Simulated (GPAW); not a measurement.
# CdO2 (P-3m1) in GPAW: equation of state with r2SCAN

Aim: the equation of state of CdO2 with r2SCAN.

Everything below comes from runs of GPAW 26.7.0. Logs are shortened: lines on timing, memory, paths and dates and some standing lists are left out, and cuts for length are marked. The log counts tension as positive stress, the text compression.

**1. The structure**

It takes space group P-3m1 (No. 164, trigonal). The conventional cell has a = 3.476 Å, b = 3.476 Å, c = 4.148 Å, α = 90.00°, β = 90.00°, γ = 120.00°. Cd (site symmetry -3m) is surrounded by 6 O at 2.25 Å. O (site symmetry 3m) has 3 Cd at 2.25 Å as nearest neighbours.

The cell comes from a database or a generator and needn't be the stable form of this composition.

**2. Equation of state, r2SCAN**

File run.py:

```python
from ase import Atoms
from ase.eos import EquationOfState
from ase.io import Trajectory
from ase.units import GPa
from ase.parallel import parprint
from gpaw import GPAW, PW

atoms = Atoms(['Cd', 'O', 'O'],
              cell=[[3.4762295762, 0.0, 0.0],
                    [-1.7381147881, 3.0105031223, 0.0],
                    [0.0, 0.0, 4.148076]],
              scaled_positions=[[0.0, 0.0, 0.0],
                                [0.3333333333, 0.6666666667, 0.244219],
                                [0.6666666667, 0.3333333333, 0.755781]],
              pbc=True)

traj = Trajectory('eos.traj', 'w')
volumes, energies = [], []
for x in [0.94, 0.96, 0.98, 1.0, 1.02, 1.04, 1.06]:
    a = atoms.copy()
    a.set_cell(atoms.cell * x**(1 / 3), scale_atoms=True)
    calc = GPAW(mode=PW(800),
                xc='MGGA_X_R2SCAN+MGGA_C_R2SCAN',
                kpts={'size': (7, 7, 5), 'gamma': True},
                occupations={'name': 'fermi-dirac', 'width': 0.05},
                nbands=22,
                convergence={'density': 1e-05, 'energy': 1e-05},
                maxiter=150,
                txt=f'eos-{x:.2f}.txt')
    a.calc = calc
    energies.append(a.get_potential_energy(force_consistent=True))
    volumes.append(a.get_volume())
    p = -a.get_stress()[:3].mean() / GPa
    calc.write(f'eos-{x:.2f}.gpw')
    traj.write(a)
    parprint(f'{x:.2f} {volumes[-1]:10.4f} A^3 {energies[-1]:14.6f} eV {p:9.3f} GPa', flush=True)

v0, e0, B = EquationOfState(volumes, energies, eos='birchmurnaghan').fit()
parprint(f'V0 = {v0:.4f} A^3, E0 = {e0:.6f} eV, B0 = {B / GPa:.2f} GPa')
```

Potentials or basis: GPAW PAW data sets (gpaw-data 1.2.1), pw.

Command:

```bash
> OMP_NUM_THREADS=1 mpirun -n 4 gpaw python run.py
```

Log:

```text
__  _  _
 | _ |_)|_||  |
 |__||  | ||/\| - 26.7.0

Input parameters:
  mode=PW(ecut=800.0),
  convergence={'density': 1e-05, 'energy': 1e-05},
  kpts=MonkhorstPack(size=(7, 7, 5), gamma=True),
  maxiter=150,
  nbands=22,
  occupations=Occupations(name='fermi-dirac', width=0.05),
  xc=XC(name='MGGA_X_R2SCAN+MGGA_C_R2SCAN')

Diagonalizing LCAO Hamiltonian
Converting LCAO to pw mode

            O

         O

       Cd

Atoms  # Å, Bohr magnetons
|   | symbol |         x |        y |        z |    initial magnetic moments |
|---|--------|-----------|----------|----------|-----------------------------|
| 0 |     Cd |  0.000000 | 0.000000 | 0.000000 | ( 0.0000,  0.0000,  0.0000) |
| 1 |      O | -0.000000 | 1.966031 | 0.992359 | ( 0.0000,  0.0000,  0.0000) |
| 2 |      O |  1.702633 | 0.983016 | 3.071039 | ( 0.0000,  0.0000,  0.0000) |

Unit cell  # Å
| periodic |         x |        y |        z |  lengths |     angles |
|----------|-----------|----------|----------|----------|------------|
|      yes |  3.405266 | 0.000000 | 0.000000 | 3.405266 |  90.000000 |
|      yes | -1.702633 | 2.949047 | 0.000000 | 3.405266 |  90.000000 |
|      yes |  0.000000 | 0.000000 | 4.063398 | 4.063398 | 120.000000 |

Number of symmetries: 12
Symmetry operations  # r_c * U_cc + t_c -> r_c
|    | kind |            matrix            |
|----|------|------------------------------|
|  0 |  σ   |  1, 1, 0,  0,-1, 0,  0, 0, 1 |
|  1 |  S6  |  1, 1, 0, -1, 0, 0,  0, 0,-1 |
|  2 |  E   |  1, 0, 0,  0, 1, 0,  0, 0, 1 |
|  3 |  C2  |  1, 0, 0, -1,-1, 0,  0, 0,-1 |
|  4 |  C2  |  0, 1, 0,  1, 0, 0,  0, 0,-1 |
|  5 |  C3  |  0, 1, 0, -1,-1, 0,  0, 0, 1 |
|  6 |  S6  |  0,-1, 0,  1, 1, 0,  0, 0,-1 |
|  7 |  σ   |  0,-1, 0, -1, 0, 0,  0, 0, 1 |
|  8 |  σ   | -1, 0, 0,  1, 1, 0,  0, 0, 1 |
|  9 |  i   | -1, 0, 0,  0,-1, 0,  0, 0,-1 |
| 10 |  C3  | -1,-1, 0,  1, 0, 0,  0, 0, 1 |
| 11 |  C2  | -1,-1, 0,  0, 1, 0,  0, 0,-1 |

BZ-sampling:
  Number of BZ points: 245
  Number of IBZ points: 32

  Monkhorst-Pack size: [7, 7, 5]
  Monkhorst-Pack shift: [0, 0, 0]

K-points  # in reciprocal-cell coordinates
|     |                                coordinates |     weight |
|-----|--------------------------------------------|------------|
|   0 | (  0.00000000,   0.00000000,   0.00000000) | 0.00408163 |
|   1 | (  0.00000000,   0.00000000,   0.20000000) | 0.00816327 |
|   2 | (  0.00000000,   0.00000000,   0.40000000) | 0.00816327 |
|   3 | (  0.14285714,   0.00000000,  -0.40000000) | 0.02448980 |
|   4 | (  0.14285714,   0.00000000,  -0.20000000) | 0.02448980 |
|   5 | (  0.14285714,   0.00000000,   0.00000000) | 0.02448980 |
|   6 | (  0.14285714,   0.00000000,   0.20000000) | 0.02448980 |
|   7 | (  0.14285714,   0.00000000,   0.40000000) | 0.02448980 |
|   8 | (  0.28571429,  -0.14285714,   0.00000000) | 0.02448980 |
|   9 | (  0.28571429,  -0.14285714,   0.20000000) | 0.04897959 |
| ... |                                            |            |
|  31 | (  0.42857143,   0.42857143,   0.40000000) | 0.04897959 |

Plane wave coefficients: 2116
Cutoff: 800.0 eV

Spin-components: 1 (collinear spins)
Bands:           22
Projectors:      16
Spin-degeneracy: 2
Datatype:        complex128

Parallelization:
  kpt:    4
  domain: 1
  band:   1

Density:
  Valence electrons: 24.0
  Components: 1
  Grid points: [24 24 27]
  Charge: 0.0  # |e|

Potential:
  Grid points: [24 24 27]

species:
  Cd:
    name:    Cadmium
    Z:       48.0
    valence: 12
    core:    36
    charge:  0.0  # [|e|]
    compensation charges:
      type: gauss
      rc: 0.38  # [Å]
      lmax: 2
    cutoffs:
      filter: 2.12  # [Å]
      core: 2.62  # [Å]
    projectors
    | kind |    occ | energy [eV] | rcut [Å] |
    |------|--------|-------------|----------|
    |   5s |  2.000 |      -5.655 |    1.191 |
    |   5p |  0.000 |      -1.186 |    1.228 |
    |   4d | 10.000 |     -11.739 |    1.164 |
    |    s |        |      21.556 |    1.191 |
    |    p |        |      26.026 |    1.228 |
    |    d |        |      15.473 |    1.164 |

    Using partial waves for Cd as LCAO basis

  O:
    name:    Oxygen
    Z:       8.0
    valence: 6
    core:    2
    charge:  0.0  # [|e|]
    compensation charges:
      type: gauss
      rc: 0.21  # [Å]
      lmax: 2
    cutoffs:
      filter: 1.17  # [Å]
      core: 0.83  # [Å]
    projectors
    | kind |    occ | energy [eV] | rcut [Å] |
    |------|--------|-------------|----------|
    |   2s |  2.000 |     -23.961 |    0.688 |
    |   2p |  4.000 |      -9.029 |    0.598 |
    |    s |        |       3.251 |    0.688 |
    |    p |        |      18.182 |    0.598 |
    |    d |        |       0.000 |    0.619 |

    Using partial waves for O as LCAO basis

Reference energy: -156254.822939  # eV

eigensolver:
  PPCG
  Converge bands: occupied
  niter=2

density mixing:
  MSR1-Mixer
  Pratt-step length: 0.05
  Maximum mixing coefficient: 0.75
  Old densities: 10
  SVD Regularization: 0.005
  Good broyden scale: 1.0
  Trust region scale: 1.0
  Backstep threshold: 4.0
  History deletion threshold: 6.0
  Fourier metric: weight=20.0, sigma=0.015

occupation numbers:
  Fermi-Dirac:
    width: 0.0500  # eV

poisson solver:
  ecut: 6400.0  # eV

xc functional:
  name: MGGA_X_R2SCAN+MGGA_C_R2SCAN with 2 nearest neighbor stencil

convergence criteria:
- Maximum integral of absolute [dens]ity change: 1e-05 electrons / valence electron
- Maximum [total energy] change in last 3 cyles: 1e-05 eV / valence electron
- Maximum integral of absolute [eigenst]ate change: 4e-08 eV^2 / valence electron
maximum number of iterations: 150

SCF iterations
|iter     | |      energy | eigst |  dens |
|---------|-|-------------|-------|-------|
|iter:   1| |  -35.701479 | -0.32 |       |
|iter:   2| |  -28.048155 | -1.19 | -0.94 |
|iter:   3| |  -27.060274 | -1.43 | -1.02 |
|iter:   4| |  -27.084007 | -2.19 | -1.43 |
|iter:   5| |  -27.124073 | -2.40 | -1.57 |
|iter:   6| |  -27.124869 | -3.73 | -2.14 |
|iter:   7| |  -27.123974 | -4.70 | -2.63 |
|iter:   8| |  -27.123849 | -5.55 | -2.96 |
|iter:   9| |  -27.123824c| -6.16 | -3.38 |
|iter:  10| |  -27.123824c| -7.32 | -4.06 |
|iter:  11| |  -27.123824c| -8.01c| -4.49 |
|iter:  12| |  -27.123824c| -8.38c| -5.40c|

Converged in 12 steps
Energy contributions relative to reference atoms: (reference = -156254.822939)

Energy contributions:
  Kinetic:          25.729802
  Coulomb:         -23.688787
  Zero:              0.303182
  External:          0.000000
  Xc:              -29.448470
  Entropy:          -0.039105
  Spinorbit:         0.000000
  ----------------------------
  Free energy:     -27.143376
  Extrapolated:    -27.123824

dipole moment: (-5.562628, -9.634754, -13.275419)  # |e|*Ang

Fermi level: 2.623
Eigenvalues  # (at kpt = [0.000, 0.000, 0.000])
| band index |      eig [eV] | occ [0-2] |
|------------|---------------|-----------|
|          0 |       -15.890 |     2.000 |
|        ... |               |           |
|          5 |        -3.954 |     2.000 |
|          6 |        -3.954 |     2.000 |
|          7 |         0.301 |     2.000 |
|          8 |         1.499 |     2.000 |
|          9 |         1.499 |     2.000 |
|         10 |         2.572 |     1.467 |
[... 9 lines left out ...]
|         20 |        23.878 |     0.000 |
|         21 |        23.878 |     0.000 |

No gap
No difference between direct/indirect transitions

Stress tensor  # eV/Ang^3
|        x |        y |        z |
|----------|----------|----------|
| 0.030839 | 0.000000 | 0.000000 |
| 0.000000 | 0.030839 | 0.000000 |
| 0.000000 | 0.000000 | 0.039193 |

# Writing to eos-0.94.gpw (mode='')
```

It took 2.7 min on 4 MPI ranks of Arm Neoverse V2, shared host; peak memory 0.64 GiB.

What came out:

* Equilibrium volume: 12.95 Å³/atom (rough: see the caveat)
* Bulk modulus at fixed shape and positions: 121 GPa (rough)

Energy against volume, from the lowest point:
| volume (Å³/atom) | energy (meV/atom) |
| --- | --- |
| 13.602 | 0.00 |
| 13.891 | 11.12 |
| 14.181 | 25.31 |
| 14.470 | 42.22 |
| 14.760 | 61.38 |
| 15.049 | 82.54 |
| 15.338 | 105.45 |

Caveat: the minimum lies near or beyond the end of the volumes run; the cell was scaled at fixed shape and fractional positions, which overstates the stiffness of a crystal with free parameters, most of all of layers and chains; the PAW data sets were made with another functional, which shifts forces and pressure a little.
